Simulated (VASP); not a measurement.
# WS2 (Tungstenite) (P6_3/mmc) in VASP: settings compared

One crystal, WS2 (Tungstenite), is run at these levels: r2SCAN, PBE; tasks: relaxation of cell and atoms.

Everything below comes from runs of VASP 6.6.1. Logs are shortened: lines on timing, memory, paths and dates and some standing lists are left out, and cuts for length are marked.

**1. Starting point**

It takes space group P6_3/mmc (No. 194, hexagonal). The conventional cell has a = 3.183 Å, b = 3.183 Å, c = 13.024 Å, α = 90.00°, β = 90.00°, γ = 120.00°. W (site symmetry -6m2) has 6 S at 2.41 Å as nearest neighbours. S (site symmetry 3m) has 3 W at 2.41 Å as nearest neighbours.

**2. Relaxation of cell and atoms, r2SCAN**

File INCAR:

```
ALGO     = Normal         # electronic algorithm
EDIFF    = 1E-7           # SCF threshold, eV
EDIFFG   = -0.005         # ionic threshold
ENCUT    = 600            # plane-wave cutoff, eV
IBRION   = 2              # ionic algorithm
ISIF     = 3              # what is computed and relaxed
ISMEAR   = 0              # smearing method
KPAR     = 2            
LASPH    = True           # aspherical terms in the spheres
LCHARG   = False          # write CHGCAR
LMIXTAU  = True         
LREAL    = False          # projectors in reciprocal space
LWAVE    = False          # write WAVECAR
METAGGA  = R2SCAN         # meta-GGA
NELM     = 80             # most SCF steps
NSW      = 90             # ionic steps
PREC     = Accurate       # precision mode
SIGMA    = 0.03           # smearing width, eV
```

File KPOINTS:

```
k-points
0
Gamma
  12 12 3
```

File POSCAR:

```
WS2                                     
1.0
    3.1832498567      0.0000000000     -0.0000000000
   -1.5916249284      2.7567752425      0.0000000000
   -0.0000000000      0.0000000000     13.0235608726
  W               S             
     2     4
Direct
     0.3333333332999970    0.6666666667000030    0.2500000000000000
     0.6666666667000030    0.3333333332999970    0.7500000000000000
     0.3333333332999970    0.6666666667000030    0.6302538969555502
     0.6666666667000030    0.3333333332999970    0.1302538969555503
     0.3333333332999970    0.6666666667000030    0.8697461030444498
     0.6666666667000030    0.3333333332999970    0.3697461030444497
```

Potentials or basis: VASP PAW PBE potentials, release 64 (W_sv, S).

Command:

```sh
> cat potpaw_PBE.64/W_sv/POTCAR potpaw_PBE.64/S/POTCAR > POTCAR
> mpirun -np 2 vasp_std > vasp.out
```

OUTCAR:

```text
EDIFF = 1E-7
   EDIFFG = -0.005
   ENCUT = 600
   IBRION = 2
   ISIF = 3
   ISMEAR = 0
   LASPH = True
   LREAL = False
   METAGGA = R2SCAN
   NELM = 80
   NSW = 90
   PREC = Accurate

 ion  position               nearest neighbor table
   1  0.333  0.667  0.250-   4 2.41   6 2.41   4 2.41   6 2.41   4 2.41   6 2.41
   2  0.667  0.333  0.750-   3 2.41   5 2.41   3 2.41   5 2.41   3 2.41   5 2.41
   3  0.333  0.667  0.630-   2 2.41   2 2.41   2 2.41
   4  0.667  0.333  0.130-   1 2.41   1 2.41   1 2.41
   5  0.333  0.667  0.870-   2 2.41   2 2.41   2 2.41
   6  0.667  0.333  0.370-   1 2.41   1 2.41   1 2.41

  LATTYP: Found a hexagonal cell.
 ALAT       =     3.1832498567
 C/A-ratio  =     4.0912782404

  Lattice vectors:

 A1 = (   3.1832498567,   0.0000000000,   0.0000000000)
 A2 = (  -1.5916249284,   2.7567752425,   0.0000000000)
 A3 = (   0.0000000000,   0.0000000000,  13.0235608726)

Analysis of symmetry for initial positions (statically):
=====================================================================
 Subroutine PRICEL returns:
 Original cell was already a primitive cell.

 Routine SETGRP: Setting up the symmetry group for a
 hexagonal supercell.

 Subroutine GETGRP returns: Found 24 space group operations
 (whereof 12 operations were pure point group operations)
 out of a pool of 24 trial point group operations.

The static configuration has the point symmetry D_3d.
 The point group associated with its full space group is D_6h.

Analysis of symmetry for dynamics (positions and initial velocities):
=====================================================================
 Subroutine PRICEL returns:
 Original cell was already a primitive cell.

 Routine SETGRP: Setting up the symmetry group for a
 hexagonal supercell.

 Subroutine GETGRP returns: Found 24 space group operations
 (whereof 12 operations were pure point group operations)
 out of a pool of 24 trial point group operations.

The dynamic configuration has the point symmetry D_3d.
 The point group associated with its full space group is D_6h.

 Subroutine INISYM returns: Found 24 space group operations
 (whereof 12 operations are pure point group operations),
 and found     1 'primitive' translations

----------------------------------------------------------------------------------------

                                     Primitive cell

  volume of cell :     114.2883
[... 107 lines left out ...]
   PSTRESS=    0.0 pullay stress
   NELECT =      52.0000    total number of electrons
   NUPDOWN=      -1.0000    fix difference up-down
   EMIN   =  10.00;   EMAX   =-10.00  energy-range for DOS
   EFERMI =   0.00;   METHOD = LEGACY
   ISMEAR =     0;   SIGMA  =   0.03  broadening in eV -4-tet -1-fermi 0-gaus
   EFERMI_NEDOS =   21; number of points for ismear=-14 and -15
   IALGO  =     38    algorithm
   IMIX   =      4    mixing-type and parameters
     AMIX     =   0.40;   BMIX     =  1.00
     AMIX_MAG =   1.60;   BMIX_MAG =  1.00
  volume/ion in A,a.u.               =      19.05       128.54
  Fermi-wavevector in a.u.,A,eV,Ry     =   1.259144  2.379437 21.571263  1.585443
  Thomas-Fermi vector in A             =   2.392718
   LORBIT       =      0    0 simple, 1 ext, 2 COOP (PROOUT), +10 PAW based schemes
   METAGGA = R2SCAN    functional components
   LHFCALC =     F    Hartree Fock is set to
   AEXX    =    0.0000 exact exchange contribution
   IVDW    =     0    specifies the selected vdW correction
   LEPSILON=     F    determine dielectric tensor
   LRPA    =     F    only Hartree local field effects (RPA)
 conjugate gradient relaxation of ions
 non-spin polarized calculation
 Gauss-broadening in eV      SIGMA  =   0.03
  energy-cutoff  :      600.00
  volume of cell :      114.29
 maximum number of plane-waves:      3843
 NGX is ok and might be reduce to    28
   NGX = 13   NGY = 13   NGZ = 53

--------------------------------------- Ionic step        1  -------------------------------------------

 number of electron      51.9999997 magnetization

 Free energy of the ion-electron system (eV)
  ---------------------------------------------------
  ext. energy  EPLUGINS =         0.00000000
  ---------------------------------------------------
  free energy    TOTEN  =      -140.16885947 eV

  energy without entropy =     -140.16885947  energy(sigma->0) =     -140.16885947

------------------------ aborting loop because EDIFF is reached ----------------------------------------

  FORCE on cell =-STRESS in cart. coord.  units (eV):
  Direction    XX          YY          ZZ          XY          YZ          ZX
  --------------------------------------------------------------------------------------
  -------------------------------------------------------------------------------------
  Total        0.0378463      0.0378463      0.0652043     -0.0000000     -0.0000000      0.0000000
  in kB        0.5305568      0.5305568      0.9140811     -0.0000000     -0.0000000      0.0000000
  external PRESSURE =       0.6583982 kB  Pullay stress =       0.0000000 kB
[... 67 lines left out ...]
--------------------------------------- Ionic step        3  -------------------------------------------

 number of electron      51.9999997 magnetization

 Free energy of the ion-electron system (eV)
  ---------------------------------------------------
  ext. energy  EPLUGINS =         0.00000000
  ---------------------------------------------------
  free energy    TOTEN  =      -140.16886754 eV

  energy without entropy =     -140.16886754  energy(sigma->0) =     -140.16886754

 E-fermi :   6.5676     XC(G=0): -11.1498

 val. band max:        6.3408008970   @ k =   0.0000   0.0000   0.0000
 cond. band min:       7.7043759934   @ k =   0.1667   0.1667   0.0000
 fundamental gap:      1.3635750964
 Fermi energy:         6.5676298127

 k-point     1 :       0.0000    0.0000    0.0000
  band No.  band energies     occupation
      1     -70.1608      2.00000
      2     -70.1608      2.00000
      3     -33.7469      2.00000
      4     -33.7469      2.00000
      5     -33.5948      2.00000
      6     -33.5948      2.00000
[... 805 lines left out ...]
     30       8.7365      0.00000
     31       9.7008      0.00000

 [... further k-points ...]

------------------------ aborting loop because EDIFF is reached ----------------------------------------

  FORCE on cell =-STRESS in cart. coord.  units (eV):
  Direction    XX          YY          ZZ          XY          YZ          ZX
  --------------------------------------------------------------------------------------
  -------------------------------------------------------------------------------------
  Total        0.0021448      0.0021448      0.0110250     -0.0000000      0.0000000      0.0000000
  in kB        0.0300572      0.0300572      0.1545063     -0.0000000      0.0000000      0.0000000
  external PRESSURE =       0.0715402 kB  Pullay stress =       0.0000000 kB
[... 21 lines left out ...]
  FREE ENERGIE OF THE ION-ELECTRON SYSTEM (eV)
  ---------------------------------------------------
  free  energy   TOTEN  =      -140.1688675401 eV

  energy  without entropy=     -140.1688675401  energy(sigma->0) =     -140.16886754

 reached required accuracy - stopping structural energy minimisation
```

Run time: 13 min. Hardware: 2 MPI ranks of Intel Xeon Platinum 8375C at 2.90GHz (Ice Lake), shared host; peak memory 0.39 GiB.

What came out:

- Free energy: -140.1689 eV
- Relaxed volume: 19.05 Å³/atom
- Relaxed cell: a = 3.184 Å, b = 3.184 Å, c = 13.026 Å, α = 90.00°, β = 90.00°, γ = 120.00°
- Space group after relaxing (to 0.05 Å): P6_3/mmc (No. 194)
- Energy gained by relaxing: 0.0 meV/atom
- Ionic steps: 3
- Pressure after relaxing: 0.0 GPa
- Band gap on the k mesh: 1.36 eV, indirect (least direct gap 1.87 eV)

Forces in eV/Å, atoms in the order of the input:
```
W    0.000  0.000  0.000
W    0.000  0.000  0.000
S    0.000  0.000  0.003
S    0.000  0.000  0.003
S    0.000  0.000 -0.003
S    0.000  0.000 -0.003
```

Final structure:
```yaml
crystal:
  lattice:
    - [3.18353, 0.00000, 0.00000]
    - [-1.59176, 2.75702, 0.00000]
    - [0.00000, 0.00000, 13.02552]
  atoms:
    - { symbol: W, position: [0.33333, 0.66667, 0.25000] }
    - { symbol: W, position: [0.66667, 0.33333, 0.75000] }
    - { symbol: S, position: [0.33333, 0.66667, 0.63025] }
    - { symbol: S, position: [0.66667, 0.33333, 0.13025] }
    - { symbol: S, position: [0.33333, 0.66667, 0.86975] }
    - { symbol: S, position: [0.66667, 0.33333, 0.36975] }
```

Caveat: the PAW data sets were made with another functional, which shifts forces and pressure a little; spin-orbit coupling is left out, which moves the levels of the heavy elements; an odd mesh through Γ misses points on the zone boundary, where band edges often lie.

[end of part 1 of 3]
